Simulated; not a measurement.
Input and command of a calculation (plane waves; scalar-relativistic PAW potentials unless the input names others):

```yaml
crystal:
  lattice:
    - [10.6099973385, 0.0, 0.0]
    - [0.0, 9.5232292187, 0.0]
    - [0.0, 0.0, 5.5595423717]
  atoms:
    - { symbol: Te, position: [0.6344009378, 0.75, 0.588279029] }
    - { symbol: Te, position: [0.8655990622, 0.25, 0.088279029] }
    - { symbol: Te, position: [0.3655990622, 0.25, 0.411720971] }
    - { symbol: Te, position: [0.1344009378, 0.75, 0.911720971] }
    - { symbol: F, position: [0.266617024, 0.3883273555, 0.55488681] }
    - { symbol: F, position: [0.233382976, 0.6116726445, 0.05488681] }
    - { symbol: F, position: [0.733382976, 0.8883273555, 0.44511319] }
    - { symbol: F, position: [0.766617024, 0.1116726445, 0.94511319] }
    - { symbol: F, position: [0.0281260664, 0.75, 0.1786187196] }
    - { symbol: F, position: [0.4718739336, 0.25, 0.6786187196] }
    - { symbol: F, position: [0.9718739336, 0.25, 0.8213812804] }
    - { symbol: F, position: [0.5281260664, 0.75, 0.3213812804] }
    - { symbol: F, position: [0.2406586938, 0.75, 0.6446094558] }
    - { symbol: F, position: [0.2593413062, 0.25, 0.1446094558] }
    - { symbol: F, position: [0.7593413062, 0.25, 0.3553905442] }
    - { symbol: F, position: [0.7406586938, 0.75, 0.8553905442] }
    - { symbol: F, position: [0.035531878, 0.8883155654, 0.7680700037] }
    - { symbol: F, position: [0.464468122, 0.1116844346, 0.2680700037] }
    - { symbol: F, position: [0.964468122, 0.3883155654, 0.2319299963] }
    - { symbol: F, position: [0.535531878, 0.6116844346, 0.7319299963] }
    - { symbol: F, position: [0.964468122, 0.1116844346, 0.2319299963] }
    - { symbol: F, position: [0.535531878, 0.8883155654, 0.7319299963] }
    - { symbol: F, position: [0.035531878, 0.6116844346, 0.7680700037] }
    - { symbol: F, position: [0.464468122, 0.3883155654, 0.2680700037] }
    - { symbol: F, position: [0.233382976, 0.8883273555, 0.05488681] }
    - { symbol: F, position: [0.266617024, 0.1116726445, 0.55488681] }
    - { symbol: F, position: [0.766617024, 0.3883273555, 0.94511319] }
    - { symbol: F, position: [0.733382976, 0.6116726445, 0.44511319] }
basis:
  ecutwfc: 420
kpoints:
  mp_grid: { grid: [2, 4, 4] }
hamiltonian:
  xc: pbe
scf:
  occupations: { method: gaussian, width: 0.02 }
  max_iter: 75
output:
  forcess: true
  eigenvalues: true
  stress: true
```

```bash
dft run input.yaml --threads 4 --pin off --max-ram 10240MiB --backend cpu --events-out ev --progress --plain --runs-dir out
```

What will the program do with this input?

The program refuses it, because of a misspelt key (the key output.forces typed as forcess). With the key spelt rightly it is accepted.

Abridged log:
```
Error: YAML parse error: error: line 45 column 3: unknown field `forcess`, expected one of write_density, write_potential, write_potential_components, volumetric_format, write_bands, fatbands, populations, hubbard, elf, band_densities, bader, dos, optics, efg, charged_corrections, wannier, polarization, topological_invariants, transmission, current_voltage, crpa, pair_interaction, rpa_energy, embedding, core_levels, xc_energy_on_converged_density, boltztrap, local_orbitals, orbitals, eigenstates, states_by_energy, atomic_orbital_hamiltonian, active_space, given_orbital_levels, support_matrices ...
  --> <input>:45:3
   |
43 |   max_iter: 75
44 | output:
45 |   forcess: true
   |   ^ unknown field `forcess`, expected one of write_density, write_potential, write_potential_components, volumetric_format, write_bands, fatbands, populations, hubbard, elf, band_densities, bader, dos, optics, efg, charged_corrections, wannier, polarization, topological_invariants, transmission, current_voltage, crpa, pair_interaction, rpa_energy, embedding, core_levels, xc_energy_on_converged_density, boltztrap, local_orbitals, orbitals, eigenstates, states_by_energy, atomic_orbital_hamiltonian, active_space, given_orbital_levels, support_matrices, forces, stress, cutoff_correction, eige ...
46 |   eigenvalues: true
47 |   stress: true
   |
```